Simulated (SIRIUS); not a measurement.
ScF3 under changes of volume

One of the cells (16.473 Å³/atom); the others are scaled copies at fixed shape and fractional positions:

```xyz
4
Lattice="4.0390 0.0000 0.0000 0.0000 4.0390 0.0000 0.0000 0.0000 4.0390" Properties=species:S:1:pos:R:3 pbc="T T T"
Sc    0.0000    0.0000    0.0000
F     0.0000    0.0000    2.0195
F     0.0000    2.0195    0.0000
F     2.0195    0.0000    0.0000
```

```yaml
Program: SIRIUS 7.10.0
Functional: PBE
Potentials_or_basis: PseudoDojo 0.4.1 PBE standard (scalar relativistic)
Cutoff: 1152 eV
Density_cutoff: 4606 eV
k_mesh: 7 × 7 × 7
Occupations: fermi-dirac, width 0.05 eV
Spin: no spin polarisation
```

| volume (Å³/atom) | energy over the lowest point (meV/atom) | pressure (GPa) | gap on the mesh (eV) |
| --- | --- | --- | --- |
| 15.181 | 47.56 | 10.8 | 6.72 |
| 15.504 | 28.63 | 8.0 | 6.61 |
| 15.827 | 14.91 | 5.6 | 6.50 |
| 16.473 | 1.03 | 1.4 | 6.29 |
| 16.796 | 0.00 | -0.4 | 6.19 |
| 17.119 | ? | ? | ? |

Question: What does the run at 17.119 Å³/atom give?

Answer: Energy over the lowest point 2.38 meV/atom; pressure -2.0 GPa; gap on the mesh 6.08 eV.

Worked out: A Birch-Murnaghan fit of order 3 (a polynomial in V^(-2/3)) to the other rows has its minimum at 16.73 Å³/atom with B0 = V·E''(V) = 90 GPa and B' = 4.4. It gives 2.39 meV/atom at 17.119 Å³/atom, against the run's 2.38, and -dE/dV = -2.0 GPa, against -2.0. A straight line through the other rows of the gap, of slope -5.25 eV per unit of ln V, extrapolates to 6.09 eV, against the run's 6.08.

Energies are extrapolated to zero smearing.

Caveats: an odd mesh through Γ misses points on the zone boundary, where band edges often lie.

Timing: 6 timed runs behind this (PBE single point; inputs of 4 atoms) took 84 s to 1.7 min of wall time each (median 93 s), on one thread of Arm Neoverse V1. The hosts were shared, so the times are rough.
